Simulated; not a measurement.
## Energy against total moment in FeSe₂

We look at FeSe₂: the coordinates of a database entry, unrelaxed (space group Pnnm), with 6 atoms per cell. Forces or pressure are large there, so the entry is far from the computed equilibrium and may be faulty or of a sample under other conditions, or the chosen U doesn't suit it. Source: COD entry 9012551; the sample's temperature and pressure aren't taken into account, and it need not be the stable phase.

```
Fe Se
1.0
     4.80020    0.00000    0.00000
     0.00000    5.78230    0.00000
     0.00000    0.00000    3.58340
Fe Se
2 4
Direct
  0.00000 0.00000 0.00000
  0.50000 0.50000 0.50000
  0.21270 0.37010 0.00000
  0.78730 0.62990 0.00000
  0.71270 0.12990 0.50000
  0.28730 0.87010 0.50000
```

Site labels below count the atoms in this order, from 1.

Theory: DFT, PBE+U, PAW, plane waves, scalar-relativistic.

```yaml
hubbard_term_dudarev_form: U − J = 5.3 eV on Fe d, on Löwdin-orthonormalised all-electron atomic orbitals
plane_wave_cutoff: 420 eV
k_point_mesh: 4×4×6 (Γ-centred)
occupations: Fermi–Dirac smearing, 0.03 eV
valence_electrons: 96
```

Moments by site are taken inside atomic spheres; the rest lies between them.

A static U favours moments and orbital order; the result depends on U and need not be the measured state.

For a metal this mesh leaves errors of several meV/atom.

Each run fixes N↑ − N↓ and starts with that moment spread in parallel over the Fe atoms; no search for lower states follows. Energies are free energies per cell above the lowest run, the runs with a free moment included. A row is the solution that its start led to, not a proven minimum at that M. The run at M = 0 starts without moments and gives the spin-unpolarised solution; a state with cancelling moments wasn't tried, and may lie lower. The program warns that the SCF threshold is loose for stress, so pressures can be off by 0.1 GPa or more.

The run at M = 6.00 μB took 49 s on 2 threads of x86-64 server CPU, with other jobs on the host, peak memory 0.73 GiB.

```csv
fixed M (μB/cell),F − F(lowest) (meV/cell),moments of Fe1 Fe2 Se3 Se4 Se5 Se6 (μB),absolute moment (μB),pressure (GPa)
0.00,299,0.00 0.00 0.00 0.00 0.00 0.00,0.00,6.4
2.00,854,1.82 1.82 -0.27 -0.27 -0.27 -0.27,5.59,16.6
4.00,0,2.26 2.26 -0.12 -0.12 -0.12 -0.12,5.53,19.1
6.00,495,2.96 2.96 -0.05 -0.05 -0.05 -0.05,6.60,26.7
8.00,2053,3.34 3.34 0.13 0.13 0.13 0.13,8.01,32.2
10.00,3402,3.57 3.57 0.34 0.34 0.34 0.34,10.00,38.8
```

The lowest fixed-moment run is the one at M = 4.00 μB (0 meV). With the constraint released: “parallel moments scaled by 0.1, free total moment [Fe1 0.40, Fe2 0.40 μB]” ends at 0.00 μB, 299 meV; “parallel moments, free total moment [Fe1 4.00, Fe2 4.00 μB]” ends at 6.20 μB, 491 meV. Even the best free run lies above a fixed-moment row, so it stopped in a local solution. No free run was started from opposed moments. At M = 2.00 μB the absolute moment far exceeds M, as opposite spins partly cancel within or between atoms, so the M = 0 row needn't join the others. The run at M = 8.00 μB reads as a possible saddle point, so a lower state may exist there.
